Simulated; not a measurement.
# ZnAg: all-electron results

```yaml
crystal:
  lattice:
    - [3.15600, 0.00000, 0.00000]
    - [0.00000, 3.15600, 0.00000]
    - [0.00000, 0.00000, 3.15600]
  atoms:
    - { symbol: Zn, position: [0.50000, 0.50000, 0.50000] }
    - { symbol: Ag, position: [0.00000, 0.00000, 0.00000] }
```

Atoms are numbered in the order listed.

The cell is COD entry 9008800, as deposited and not checked against the literature; nothing was relaxed.

Levels of theory: DFT, PBE, all-electron LAPW, scalar-relativistic; DFT, PBE, PAW with the program's default frozen-core files, scalar-relativistic.

For LAPW: a Γ-centred 12×12×12 k mesh, Fermi–Dirac smearing of 0.03 eV, basis error target 0.25 meV/atom, no spin polarisation. PAW takes a cutoff of 420 eV at this cell. The runs share mesh, smearing and spin set-up. Values come from LAPW unless marked.

```
Bader charges (from the PAW run) : Zn1 +0.30, Ag2 -0.30 e
Volume per atom                  : 15.72 Å³
```

(1) Pressure at this cell: what does the calculation give?

(2) Predict this quantity. Löwdin charges (with 0.65 e of the cell spilling out of the atomic basis, so their sizes and signs hang on that basis).

(3) Predict this quantity. Density of states at the Fermi level (0.2 eV bin).

(4) Predict this quantity. Band gap.

Answers

(1) 26.9 kbar.

(2) Zn1 0.75, Ag2 -0.10 e.

(3) 0.51 states/eV per cell.

(4) none: with an odd electron count and no spin polarisation the bands can't all be full, a metal in this set-up (spin order or a larger cell could open a gap).

Of two timed runs behind this (inputs of 2 atoms), the shorter took 13 s of wall time and the longer 16 s, on one thread (processor not recorded). The program was a development build.
